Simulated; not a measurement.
# Does KCdCl3 in Pm-3m form from CdCl2 and KCl?

Plane-wave DFT with scalar-relativistic PAW potentials, cutoff 500 eV, Γ-centred meshes chosen by cell and gap, Gaussian smearing with energies taken to zero width. Every cell was relaxed (cell and atoms) in a run of its own, within the symmetry of its start. Functional: r2SCAN.

The ternary relaxed to Pm-3m, 5 atoms in the computed cell, a = 5.187 Å; sites (symmetry × multiplicity) K m-3m × 1, Cd m-3m × 1, Cl 4/mm.m × 3.

Total energies hold large constants for each element; a whole number of eV per atom of each element is taken off below, which cancels in a balanced reaction.

| compound | lowest structure computed | structures tried | V (Å³/atom) | gap on mesh (eV) | E (eV per formula unit, common shift removed) |
| --- | --- | --- | --- | --- | --- |
| KCdCl3 | Pm-3m | 1 | 27.91 | 2.57 | -7.7408 |
| CdCl2 | R-3m | 2 | 26.10 | 4.22 | -3.3495 |
| KCl | Fm-3m | 2 | 31.09 | 5.83 | -4.4731 |

**Question.** Balance the reaction and work out its energy at 0 K.

**Answer.** The balance is CdCl2 + KCl → KCdCl3. ΔE = 0.082 eV per formula unit, 16.4 meV/atom, and the volume changes by -0.6 %. This form of the ternary lies above these binaries, so at 0 K it is at best metastable, by at least this much: a few tens of meV per atom are within reach of entropy at synthesis temperatures (k_BT is 86 meV at 1000 K), though mixing entropy favours a disordered solid solution, not this ordered cell. Against the elements it is bound by 1.71 eV/atom, 104 times the size of this reaction energy: the binaries together are bound more strongly still, and stability is decided by the small difference. A lower form of a binary that wasn't tried would raise the value, and a lower form of the ternary would lower it.

The gap is read on a mesh, which can miss the band edges, so it can be too wide. Each cell of CdCl2 holds layers, and r2SCAN describes their binding at middle range but leaves out its long-range dispersion part.

Cost: 6 timed runs behind this took 10 to 57 s of wall time each (median 30 s), on one thread of AMD EPYC 7571 or Intel Xeon Platinum 8559C (Emerald Rapids), where recorded. Launch command of the longest: `dft run input.yaml --threads 1 --pin off --max-ram 2560MiB --backend cpu --events-out ev --progress --plain --runs-dir out`. Some hosts were shared with other jobs. The program was a development build.
